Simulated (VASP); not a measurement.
Input of a VASP 6.6.1 run:

INCAR

```
SYSTEM = TaS2
  ALGO = Fast
  EDIFF = 1E-6
  ENCUT = 520
  GGA = PE
  ISIF = 2
  ISMEAR = 0
  LASPH = .TRUE.
  LCHARG = .TRUE.
  LELF = .TRUE.
  LREAL = .FALSE.
  LVHAR = .TRUE.
  LWAVE = .FALSE.
  NBANDS = 32
  NELM = 80
  PREC = Accurate
  SIGMA = 0.014
```

The input KPOINTS:

```
k-points
0
G
  9 9 3
  0 0 0
```

POSCAR

```
TaS2
1.0
    3.3385202152      0.0000000000      0.0000000000
   -1.6692601076      2.8912433174      0.0000000000
    0.0000000000      0.0000000000     12.5510734900
Ta S
2 4
Direct
    0.0000000000      0.0000000000      0.7500000000
    0.0000000000      0.0000000000      0.2500000000
    0.3333333333      0.6666666667      0.3734672200
    0.6666666667      0.3333333333      0.8734672200
    0.6666666667      0.3333333333      0.6265327800
    0.3333333333      0.6666666667      0.1265327800
```

Potentials or basis: VASP PAW PBE potentials, release 64 (Ta_pv, S).

Run with:

```bash
$ cat potpaw_PBE.64/Ta_pv/POTCAR potpaw_PBE.64/S/POTCAR > POTCAR
$ mpirun -np 1 vasp_std > vasp.out
```

(1) What does it give for the pressure?

(2) What does it give for the largest force?

(3) Estimate the band gap on the k mesh.

Answers

(1) 1.4 GPa.

(2) 0.210 eV/Å.

(3) none (metal or under the smearing width).

Caveat: this functional lacks dispersion, which binds the layers, so the pressure and a relaxed spacing across them are unreliable.

Run time: the PBE single point behind this (6 atoms in its input) took 88 s on one MPI rank of Intel Xeon Platinum 8559C (Emerald Rapids). The host was shared with other jobs, which can slow a run.
